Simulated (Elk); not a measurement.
# CsBr in Elk: the effect of functional

CsBr:

```xyz
2
Lattice="4.3256 0.0000 0.0000 0.0000 4.3256 0.0000 0.0000 0.0000 4.3256" Properties=species:S:1:pos:R:3 pbc="T T T"
Cs    0.0000    0.0000    0.0000
Br    2.1628    2.1628    2.1628
```

The cell comes from a database or a generator and needn't be the stable form of this composition.

Alike in all runs:

```yaml
Program: Elk 11.2.3 (patched build)
Task: band structure
Potentials_or_basis: APW+lo
rgkmax: 8
k_mesh: 6 × 6 × 6
Occupations: fermi-dirac, width 0.05 eV
Spin: no spin polarisation
```

| functional | gap on the mesh (eV) |
| --- | --- |
| PBEsol | 4.25 |
| LDA | ? |
| TB-mBJ | 6.18 |

Problem. What does the run with functional LDA give?

Solution. gap on the mesh 4.03 eV.

Caveats: spin-orbit coupling is left out, which moves the levels of the heavy elements; this is a model potential without an energy functional, so only levels have meaning (some runs).

Wall-clock times with 2 atoms in the input: LDA band structure, 27 s; PBEsol band structure, 30 s; TB-mBJ band structure, 2.8 min. They ran on 4 threads of Intel Xeon at 2.5 GHz (Skylake/Cascade Lake). This isn't a like-for-like benchmark. The hosts were shared with other jobs, which can slow a run.
